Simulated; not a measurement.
An input (plane waves, PAW) for InSe that has something wrong with it:

```yaml
crystal:
  lattice:
    - [5.7405051917, -2.0621134247, -0.1283008954]
    - [5.7405051917, 2.0621134247, -0.1283008954]
    - [-1.6592270923, 0.0, 5.4740392055]
  atoms:
    - { symbol: In, position: [0.8879406234, 0.8879406234, 0.053554577] }
    - { symbol: In, position: [0.1120593766, 0.1120593766, 0.946445423] }
    - { symbol: Se, position: [0.666586647, 0.666586647, 0.6958343541] }
    - { symbol: Se, position: [0.333413353, 0.333413353, 0.3041656459] }
basis:
  ecutwfc: 420
  ecutrho_ratio: 4
kpoints:
  mp_grid: { grid: [10, 10, 6] }
hamiltonian:
  xc: pbe
  hubbard: { sites: [{ species: Se, l: f, u_eff: 30.0 }] }
scf:
  occupations: { method: gaussian, width: 0.05 }
  max_iter: 100
output:
  forces: true
  stress: true
```

Launched as:
```sh
dft run input.yaml --threads 2 --pin off --max-ram 2662MiB --backend cpu --events-out ev --progress --plain --runs-dir out
```

What is wrong with it?

A U on a shell that isn't there. Against the sound input: hamiltonian.hubbard: {"sites": [{"species": "Se", "l": "f", "u_eff": 30.0}]} (the cap on iterations is only a precaution).

What the program printed:

```
Error: inconsistent input (hamiltonian.hubbard.sites[].l, hamiltonian.hubbard.sites[].shell): the file of Se doesn't list 4f, and it can't be added: PBE doesn't bind the shell 4f of the free atom, whose level lies at +1.12 eV. Type an atom or ion with it (hamiltonian.pseudopotentials.projection_atoms), take another file or name another shell
```

The input was refused before any iteration. Cost: 0.08 s on 2 threads of Arm Neoverse V2, with other jobs on the host, peak memory 0.084 GiB. The run before the change (PBE, 420 eV, 10×10×6 mesh) gave:

```tsv
run	P (GPa)	gap on the mesh (eV)	cell moment (μB)	largest force component (eV/Å)
sound	0.0	1.08	–	0.004
```

The chain of runs began from a cell as deposited in COD, expanded in volume.

Of that run: Kohn–Sham gaps of semilocal functionals lie under measured ones, often by a third or more. The structure is built of weakly bound layers, and this functional has no dispersion term, so their spacing and all that hangs on it (volume, the soft elastic constants, low modes, dielectric constants) are poorly given.
